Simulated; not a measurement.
Crystal: Li2O.

```
CELL_PARAMETERS angstrom
0.00000 2.32685 2.32685
2.32685 0.00000 2.32685
2.32685 2.32685 0.00000
ATOMIC_POSITIONS crystal
O 0.00000 0.00000 0.00000
Li 0.25000 0.25000 0.25000
Li 0.75000 0.75000 0.75000
```

The cell comes from a database or a generator and needn't be the stable form of this composition.

| Property | Result |
| --- | --- |
| Program | unnamed code |
| Task | single point |
| Functional | PBEsol |
| Potentials or basis | built-in PAW |
| Cutoff | 420 eV (not typed: the program's choice for these potentials) |
| k mesh | 10 × 10 × 10 |
| Occupations | fermi-dirac, width 0.05 eV |
| Spin | no spin polarisation |

On this cell: pressure -3.6 GPa; largest force zero by symmetry; band gap on the k mesh 4.79 eV, indirect (least direct gap 5.00 eV).

The same run follows on a disturbed copy (atoms moved at random, drawn with an rms of 0.05 Å):

```xyz
3
Lattice="0.0000 2.3269 2.3269 2.3269 0.0000 2.3269 2.3269 2.3269 0.0000" Properties=species:S:1:pos:R:3 pbc="T T T"
O     0.0533    0.0023   -0.0180
Li    1.1862    1.2382    1.1444
Li    3.4751    3.5015    3.4700
```

**Question.** What changes?

**Answer.** The energy moves by +6.1 meV/atom; pressure -3.3 GPa; largest force 0.301 eV/Å; band gap on the k mesh 4.72 eV, indirect (least direct gap 4.92 eV).

Forces in eV/Å, atoms in the order of the input:
```
O   -0.222  0.184  0.006
Li  -0.013 -0.301 -0.018
Li   0.235  0.117  0.012
```

Stress tensor (GPa, compression positive):
```
-3.40 -0.22  0.10
-0.22 -3.25  0.06
 0.10  0.06 -3.38
```

Caveats: the PAW data sets come from PBE, with cores solved anew for the run's functional, which leaves a small shift of forces and pressure.

A k mesh can miss the band edges.

Of two timed runs behind this (PBEsol single point; inputs of 3 atoms), the shorter took 0.67 s of wall time and the longer 10 s, on one thread of Intel Xeon at 2.3 GHz. Launch command: `dft run input.yaml --threads 1 --pin off --max-ram 3584MiB --backend cpu --events-out ev --progress --plain --runs-dir out`. The hosts were shared, so the times are rough. The program was a development build.
